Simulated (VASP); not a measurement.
## CsMg3 under changes of volume

One of the cells (39.555 Å³/atom); the others are scaled copies at fixed shape and fractional positions:

```xyz
4
Lattice="3.7775 0.0000 0.0000 0.0000 4.9332 0.0000 0.0000 0.0000 8.4904" Properties=species:S:1:pos:R:3 pbc="T T T"
Cs    1.8887    0.0000    1.1682
Mg    1.8887    2.4666    6.3596
Mg    0.0000    2.4666    3.8137
Mg    0.0000    0.0000    5.6392
```

The cell comes from a database or a generator and needn't be the stable form of this composition.

```yaml
Program: VASP 6.6.1
Functional: PBE
Potentials_or_basis: VASP PAW PBE potentials, release 64 (Cs_sv, Mg)
Cutoff: 520 eV
k_mesh: 7 × 6 × 3
Occupations: fermi-dirac, width 0.05 eV
Spin: no spin polarisation
```

```csv
volume (Å³/atom),energy over the lowest point (meV/atom),pressure (GPa),largest force (eV/Å)
36.452,6.08,0.9,0.125
37.228,2.32,0.6,0.090
38.003,0.16,0.3,0.082
39.555,0.00,-0.2,0.090
40.330,?,?,?
41.106,4.55,-0.7,0.142
```

Problem. What does the run at 40.330 Å³/atom give?

Solution. Energy over the lowest point 1.74 meV/atom; pressure -0.5 GPa; largest force 0.117 eV/Å.

Worked out: A Birch-Murnaghan fit of order 3 (a polynomial in V^(-2/3)) to the other rows has its minimum at 38.81 Å³/atom with B0 = V·E''(V) = 13.3 GPa and B' = 4.1 at fixed shape and positions, which overstates the stiffness. It gives 1.74 meV/atom at 40.330 Å³/atom, against the run's 1.74, and -dE/dV = -0.5 GPa, against -0.5.

Energies are extrapolated to zero smearing.

Timing: 6 timed runs behind this (PBE equation of state; inputs of 4 atoms) took 1.9 to 2.9 min of wall time each (median 2.1 min), on one MPI rank of Intel Xeon Platinum 8175M (Skylake/Cascade Lake). Launch command: `mpirun -np 1 vasp_std > vasp.out`. The hosts were shared, so the times are rough.
